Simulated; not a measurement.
# InP: stiffness from strained cells, part 1 of 3

How stiff is the crystal, and how unevenly? Runs: cell and atoms relaxed (PAW); reference run (PAW and LAPW).

The COD entry's cell or inner coordinates are ideal or old and differ from later refinements, so a difference from it is no clean test against experiment.

Program: an electronic-structure code. Level of theory: DFT PBEsol, frozen-core PAW and all-electron LAPW, scalar-relativistic unless said. These are calculated values, not measurements.

1 further run of the same task is left out (set aside as unsound or not needed).

**Measured values to compare with.**

From a printed reference work, data compilation, for a bulk crystal of InP: bulk modulus 71 GPa.

The runs below are set against these values where they give the same quantity.

**1. Starting point**

It takes space group F-43m (No. 216, cubic). Conventional cell: a = 5.861 Å, b = 5.861 Å, c = 5.861 Å, α = 90.00°, β = 90.00°, γ = 90.00°. Around In (site symmetry -43m) lie 4 P at 2.54 Å. P (site symmetry -43m) has 4 In at 2.54 Å as nearest neighbours.

As a file:

```
In P
1.0
     0.00000    2.93050    2.93050
     2.93050    0.00000    2.93050
     2.93050    2.93050    0.00000
In P
1 1
Cartesian
  0.0000 0.0000 0.0000
  4.3957 4.3957 4.3957
```

Cartesian axes are those of the input's lattice vectors. The structure goes back to a database entry.

**2. Cell and atoms relaxed, PAW**

File input.yaml:

```yaml
crystal:
  lattice:
    - [0.0, 2.9305, 2.9305]
    - [2.9305, 0.0, 2.9305]
    - [2.9305, 2.9305, 0.0]
  atoms:
    - { symbol: In, position: [0.0, 0.0, 0.0] }
    - { symbol: P, position: [0.75, 0.75, 0.75] }
kpoints:
  mp_grid: { grid: [14, 14, 14] }
scf:
  occupations: { method: fermi_dirac, width: 0.1 }
hamiltonian:
  xc: pbesol
  pseudopotentials: { kind: paw }
relax:
  f_tol: 0.002
  max_steps: 80
  cell: {}
output:
  forces: true
  stress: true
  write_density: true
  write_potential: true
  elf: true
  volumetric_format: npy
```

Run with:

```console
dft run input.yaml --threads 1 --pin off --max-ram 2560MiB --backend cpu --events-out ev --progress --plain --runs-dir out
```

What it wrote:

```text
Engine: dft
Pseudopotentials: kind: paw
Pseudopotential: In, paw, valence charge 13, recommended cutoff 420 eV (normal), In.paw
Pseudopotential: P, paw, valence charge 5, recommended cutoff 420 eV (normal), P.paw
Functional definition: PBEsol
  exchange = pbesol_x
  correlation = pbesol_c
Crystal: 2 atoms, lattice volume = 50.333 Å³
Basis set: ecut = 420 eV, 941 PW (Γ), exchange–correlation on 60×60×60 points (8 copies of the dense FFT grid, shifted against one another)
Bands: 13, of which v1, the nominal top of the filled ones, is band 9 counted from 1 (8 counted from 0)
Symmetry: 24 space group operations
Space group: F-43m (ITA 216), of the structure as read, at distance tolerance 3.7e-5 Å
k-points: 104 of 2744 (time reversal used)
Non-local potential: In, projectors of the file, l = 0: 2, l = 1: 2, l = 2: 2, l = 3: 2
Non-local potential: P, projectors of the file, l = 0: 2, l = 1: 2, l = 2: 2
PAW form: soft (Blöchl's): semilocal exchange-correlation on the pseudo side does not see the compensation charge
PAW frozen core: In, regenerated for the run's functional, and the local potential with it (the file was generated under x = pbe(κ = 0.804, μ = 0.2195149727645171), c = pbe(β = 0.06672455060314922))
PAW frozen core: P, regenerated for the run's functional, and the local potential with it (the file was generated under x = pbe(κ = 0.804, μ = 0.2195149727645171), c = pbe(β = 0.06672455060314922))
PAW one-centre angular grid: In, 590 points (default); XC on 64 Gauss nodes
PAW one-centre angular grid: P, 110 points (default); XC on 64 Gauss nodes
Initial density: superposition of atomic densities (neutral atoms: chi_scale 0, normalization atom), corrected by the library's trained network
Initial wavefunctions: pseudopotential atomic-orbital guess
Functional: x = pbesol(κ = 0.804, μ = 0.12345679012345678), c = pbesol(β = 0.046)
SCF iter   1: F=—  HF=-6265.876663 eV  |F-HF|=—  |Δ(HF+E_count)|=         —  Δρ=5.44e-3  dr2=2.68e-2  ethr=1.77e-3  ⟨swp⟩=6.2  Hψ=8832  notcnv=0
preconditioner: auto → none  [insulator: Δε(μ)=0.573 eV  Ē_g=14.629 eV  σ=0.100 eV  W_gap=0.74  n_scr=14 (ndim 8)  ℏωp=22.2 eV  f_vac=0.021  D(μ)=0.00/eV (n_scr^D=0)  ε∞_Penn≈3.3]
SCF iter   2: F=—  HF=-6265.867099 eV  |F-HF|=—  |Δ(HF+E_count)|=   9.56e-3  Δρ=1.90e-3  dr2=1.67e-3  ethr=1.49e-4  ⟨swp⟩=2.1  Hψ=2598  notcnv=0
SCF iter   3: F=—  HF=-6265.866663 eV  |F-HF|=—  |Δ(HF+E_count)|=   4.35e-4  Δρ=5.23e-4  dr2=1.63e-4  ethr=9.29e-6  ⟨swp⟩=2.0  Hψ=2291  notcnv=0
SCF iter   4: F=—  HF=-6265.866680 eV  |F-HF|=—  |Δ(HF+E_count)|=   1.60e-5  Δρ=2.55e-4  dr2=3.46e-5  ethr=9.08e-7  ⟨swp⟩=2.0  Hψ=1587  notcnv=0
SCF iter   5: F=—  HF=-6265.866693 eV  |F-HF|=—  |Δ(HF+E_count)|=   1.32e-5  Δρ=5.28e-5  dr2=2.07e-6  ethr=1.92e-7  ⟨swp⟩=2.2  Hψ=1667  notcnv=0
SCF iter   6: F=-6265.866693 eV  HF=-6265.866693 eV  |F-HF|=5.22e-9  |Δ(HF+E_count)|=   2.42e-7  Δρ=5.03e-6  dr2=1.23e-8  ethr=5.56e-10  ⟨swp⟩=9.0  Hψ=9196  notcnv=0
SCF 1 converged in 6 iterations: F = -6265.866693 eV  dr2 = 1.23e-8
relax step   1: F+E_penalty+E_count = -6265.86669295 eV  Δ(F+E_penalty+E_count) = +0.000e0 eV  max|allowed force component| = 3.053e-16 eV/Å  Δτ_max = 0.0000 Å  P = +0.614 GPa  Ω = 50.333 Å³  (6 SCF iters, dr2 threshold 1.00e-7 eV, accepted)
Crystal: 2 atoms, lattice volume = 50.854 Å³
Basis set: ecut = 420 eV, 965 PW (Γ), exchange–correlation on 60×60×60 points (8 copies of the dense FFT grid, shifted against one another)
Initial density: handed on by an earlier stage of this run
Initial wavefunctions: those handed on with the density
iter 1 solved again at ethr=1.10e-6 eV; its pass at ethr=3.10e-3 eV (dr2=1.99e-4 eV) is discarded
SCF iter   1: F=—  HF=-6265.867473 eV  |F-HF|=—  |Δ(HF+E_count)|=         —  Δρ=4.64e-4  dr2=2.08e-4  ethr=1.10e-6  ⟨swp⟩=3.0  Hψ=9476  notcnv=0
preconditioner: auto → none  [insulator: Δε(μ)=0.558 eV  Ē_g=14.602 eV  σ=0.100 eV  W_gap=0.72  n_scr=14 (ndim 8)  ℏωp=22.1 eV  f_vac=0.011  D(μ)=0.00/eV (n_scr^D=0)  ε∞_Penn≈3.3]
SCF iter   2: F=—  HF=-6265.867419 eV  |F-HF|=—  |Δ(HF+E_count)|=   5.36e-5  Δρ=1.72e-4  dr2=1.56e-5  ethr=1.10e-6  ⟨swp⟩=2.0  Hψ=1748  notcnv=0
SCF iter   3: F=—  HF=-6265.867419 eV  |F-HF|=—  |Δ(HF+E_count)|=   5.87e-7  Δρ=7.27e-5  dr2=2.58e-6  ethr=8.69e-8  ⟨swp⟩=3.0  Hψ=2428  notcnv=0
SCF iter   4: F=—  HF=-6265.867419 eV  |F-HF|=—  |Δ(HF+E_count)|=   7.19e-7  Δρ=3.39e-5  dr2=5.63e-7  ethr=1.44e-8  ⟨swp⟩=2.6  Hψ=2348  notcnv=0
SCF iter   5: F=-6265.867419 eV  HF=-6265.867419 eV  |F-HF|=9.22e-9  |Δ(HF+E_count)|=   6.80e-8  Δρ=6.97e-6  dr2=2.31e-8  ethr=1.11e-9  ⟨swp⟩=9.4  Hψ=8174  notcnv=0
SCF 2 converged in 5 iterations: F = -6265.867419 eV  dr2 = 2.31e-8
relax step   2: F+E_penalty+E_count = -6265.86741935 eV  Δ(F+E_penalty+E_count) = -7.264e-4 eV  max|allowed force component| = 5.551e-17 eV/Å  Δτ_max = 0.0000 Å  P = -0.086 GPa  Ω = 50.854 Å³  energy of the carried Pulay correction = -1.208e-4 eV  (5 SCF iters, dr2 threshold 2.00e-7 eV, accepted)
Crystal: 2 atoms, lattice volume = 50.790 Å³
iter 1 solved again at ethr=1.51e-8 eV; its pass at ethr=3.10e-3 eV (dr2=2.71e-6 eV) is discarded
SCF iter   1: F=—  HF=-6265.867452 eV  |F-HF|=—  |Δ(HF+E_count)|=         —  Δρ=5.36e-5  dr2=2.84e-6  ethr=1.51e-8  ⟨swp⟩=3.0  Hψ=9366  notcnv=0
preconditioner: auto → none  [insulator: Δε(μ)=0.569 eV  Ē_g=14.603 eV  σ=0.100 eV  W_gap=0.73  n_scr=14 (ndim 8)  ℏωp=22.1 eV  f_vac=0.010  D(μ)=0.00/eV (n_scr^D=0)  ε∞_Penn≈3.3]
SCF iter   2: F=—  HF=-6265.867452 eV  |F-HF|=—  |Δ(HF+E_count)|=   1.41e-7  Δρ=1.85e-5  dr2=1.92e-7  ethr=1.51e-8  ⟨swp⟩=2.0  Hψ=1751  notcnv=0
SCF iter   3: F=—  HF=-6265.867452 eV  |F-HF|=—  |Δ(HF+E_count)|=   3.73e-8  Δρ=7.57e-6  dr2=2.66e-8  ethr=1.02e-10  ⟨swp⟩=9.4  Hψ=7946  notcnv=0
SCF iter   4: F=-6265.867452 eV  HF=-6265.867452 eV  |F-HF|=1.88e-10  |Δ(HF+E_count)|=   3.48e-9  Δρ=2.45e-6  dr2=2.65e-9  ethr=1.02e-10  ⟨swp⟩=8.1  Hψ=7132  notcnv=0
SCF 3 converged in 4 iterations: F = -6265.867452 eV  dr2 = 2.65e-9
relax step   3: F+E_penalty+E_count = -6265.86745164 eV  Δ(F+E_penalty+E_count) = -3.229e-5 eV  max|allowed force component| = 4.395e-17 eV/Å  Δτ_max = 0.0000 Å  P = -0.001 GPa  Ω = 50.790 Å³  energy of the carried Pulay correction = -1.060e-4 eV  (4 SCF iters, dr2 threshold 1.83e-8 eV, accepted)
Initial wavefunctions: pseudopotential atomic-orbital guess (no wavefunctions were taken with the density)
iter 1 solved again at ethr=1.35e-6 eV; its pass at ethr=3.10e-3 eV (dr2=2.42e-4 eV) is discarded
SCF iter   1: F=—  HF=-6265.867562 eV  |F-HF|=—  |Δ(HF+E_count)|=         —  Δρ=1.45e-5  dr2=2.17e-8  ethr=1.35e-6  ⟨swp⟩=3.2  Hψ=12153  notcnv=0
eigensolver tolerance schedule: the retry pair's looser diagonalisation over-reported the residual by 11169.96 of it (diagonalisation noise at an unbounded share of the residual, at the tolerance the schedule requests for it); recorded, not acted on — ethr = c·dr2/N_el stays at c = 1.0e-1
preconditioner: auto → none  [insulator: Δε(μ)=0.569 eV  Ē_g=14.604 eV  σ=0.100 eV  W_gap=0.73  n_scr=14 (ndim 8)  ℏωp=22.1 eV  f_vac=0.010  D(μ)=0.00/eV (n_scr^D=0)  ε∞_Penn≈3.3]
SCF iter   2: F=—  HF=-6265.867562 eV  |F-HF|=—  |Δ(HF+E_count)|=   5.33e-7  Δρ=6.21e-6  dr2=6.69e-9  ethr=1.21e-10  ⟨swp⟩=3.5  Hψ=3269  notcnv=0
SCF iter   3: F=—  HF=-6265.867562 eV  |F-HF|=—  |Δ(HF+E_count)|=   5.81e-9  Δρ=2.86e-6  dr2=7.19e-10  ethr=3.72e-11  ⟨swp⟩=2.0  Hψ=2281  notcnv=0
SCF iter   4: F=—  HF=-6265.867562 eV  |F-HF|=—  |Δ(HF+E_count)|=   2.28e-9  Δρ=5.51e-7  dr2=6.84e-11  ethr=4.00e-12  ⟨swp⟩=2.1  Hψ=1890  notcnv=0
SCF iter   5: F=-6265.867562 eV  HF=-6265.867562 eV  |F-HF|=2.73e-12  |Δ(HF+E_count)|=  4.18e-11  Δρ=1.73e-7  dr2=5.56e-12  ethr=1.00e-12  ⟨swp⟩=7.8  Hψ=7191  notcnv=0
SCF 4 converged in 5 iterations: F = -6265.867562 eV  dr2 = 5.56e-12
relax step   4: F+E_penalty+E_count = -6265.86756173 eV  Δ(F+E_penalty+E_count) = -1.101e-4 eV  max|allowed force component| = 9.483e-17 eV/Å  Δτ_max = 0.0000 Å  P = -0.001 GPa  Ω = 50.790 Å³  stress off target by 5.84e-4 GPa  SCF on the basis re-selected at this cell (its energy is not comparable with the rows above)  (5 SCF iters)
basis re-selected at this cell: Δ(F+E_penalty+E_count) = -1.101e-4 eV, ΔP = +0.001 GPa vs the last step (what re-selecting the basis moved, of the pressure what is left beyond the Pulay correction that the steps carried, after the strain that the cell walked since its last selection, with what the two solves' SCF thresholds leave and, on support functions, any second-order correction that the steps lacked; it is no measure of the basis error at this ecutwfc). This SCF's stress stands 5.84e-4 GPa from its target on what of the cell is left free (relax.cell.stress_tol is 5.00e-2 GPa) and its largest allowed force component is 9.48e-17 eV/Å (relax.f_tol is 2.00e-3 eV/Å): within both
SCF converged after 5 iterations
Free energy (F): -6265.867562 eV
Harris-Foulkes:  -6265.867562 eV  (|F-HF|=2.73e-12)
Internal energy: -6265.867377 eV  (E = F + TS)
E sigma→0 (E₀):  -6265.867469 eV
Entropy (-TS):   -0.000185 eV (-0.093 meV/atom)
Fermi energy:    7.240210 eV
--- Per-component energies (eV) ---
  E_band       = -55.573444
  E_kinetic    = 313.343293
  E_local      = -1404.464301  (includes V_loc(G=0)·N_el)
  E_nonlocal   = 402.763382
  E_hartree    = 552.308021
  E_xc         = -274.035901
  E_vxc        = -160.066475  (∫ρ·V_xc dr)
  E_paw        = -4639.022190  (= ΣΔE_a)
  E_vpaw       = -311.765499  (= ΣTr[D̂ρ^β])
  E_aug_tail   = 0.000029  (compensation charges beyond the density's cutoff)
  E_ewald      = -1217.041708
  E_core_change = 0.281999  (= ΣΔE_core)
  E_smearing   = -0.000185  (= −TS)
  E_closure    = 0.000000  (closes the sum)
  Σ components = -6265.867562   (vs F -6265.867562, Δ=0.00e0)
--- Forces (eV/Å), atoms counted from 1 ---
  atom   1  In    -0.00000000     0.00000000     0.00000000
  atom   2  P      0.00000000    -0.00000000    -0.00000000
  max |Σ_I F_I| component: 6.94e-17 eV/Å
--- Stress (GPa, compression-positive) ---
       -0.000584      -0.000000      -0.000000
        0.000000      -0.000584       0.000000
       -0.000000       0.000000      -0.000584
  P = ⅓ Tr σ = -0.0006 GPa (-0.006 kbar)
--- Band table (eV; the first three rows and the last of 104) ---
  k-point 0: bands = ["-7.3613", "-7.3613", "-7.3613", "-7.2103", "-7.2103", "-4.7054", "6.7779", "6.7779", "6.7779", "7.3465", "10.7909", "10.7909", "10.7909"]
  k-point 1: bands = ["-7.3676", "-7.3587", "-7.3587", "-7.2103", "-7.2103", "-4.6468", "6.0042", "6.7119", "6.7119", "7.9360", "10.8019", "10.8908", "10.8908"]
  k-point 2: bands = ["-7.3851", "-7.3519", "-7.3519", "-7.2101", "-7.2101", "-4.4747", "4.9297", "6.5422", "6.5422", "8.4031", "11.0131", "11.1369", "11.1369"]
  k-point 103: bands = ["-7.5124", "-7.3000", "-7.2665", "-7.2328", "-7.1940", "-2.2591", "1.1483", "3.8449", "3.8803", "10.6727", "10.8855", "12.5664", "13.0676"]
--- Relaxed structure (3 steps of the walk, 3 accepted, 1 SCFs on fresh bases) ---
  F+E_penalty+E_count = -6265.86756173 eV   max|allowed force component| = 9.483e-17 eV/Å   (the final SCF, on the basis selected at the relaxed cell)
  cell:  # Å, volume = 50.7896 Å³
    - [-1.2738430082238973e-33, 2.9393287090572326, 2.9393287090572326]
    - [2.9393287090572326, 8.534748155100113e-33, 2.9393287090572326]
    - [2.9393287090572326, 2.9393287090572326, 1.0572896968258349e-32]
  atoms:
    - { symbol: In, position: [1.863441004315978e-33, -1.677233820930987e-33, -2.178350211511184e-33] }
    - { symbol: P, position: [0.75, 0.75, 0.75] }
```

It took 29 s on 1 thread of Arm Neoverse V1, shared host; peak memory 0.4 GiB.

The steps of the relaxation:

| step | energy from step 1 (eV/cell) | largest force component (eV/Å) | pressure (GPa) | volume (Å³) |
| --- | --- | --- | --- | --- |
| 1 | 0.0000 | 0.0000 | 0.61 | 50.33 |
| 2 | -0.0007 | 0.0000 | -0.09 | 50.85 |
| 3 | -0.0008 | 0.0000 | 0.00 | 50.79 |
| 4 | -0.0009 | 0.0000 | 0.00 | 50.79 |

Step 1 is the start. Step 4 repeats the geometry before on a plane-wave basis chosen anew for that cell, so the energy can jump there without any move; the table keeps such jumps.

| input's cell | before | after | change |
| --- | --- | --- | --- |
| a (Å) | 4.144 | 4.157 | +0.3 % |
| b (Å) | 4.144 | 4.157 | +0.3 % |
| c (Å) | 4.144 | 4.157 | +0.3 % |
| volume (Å³/atom) | 25.17 | 25.39 | +0.9 % |

(Continued in part 2 of 3.)
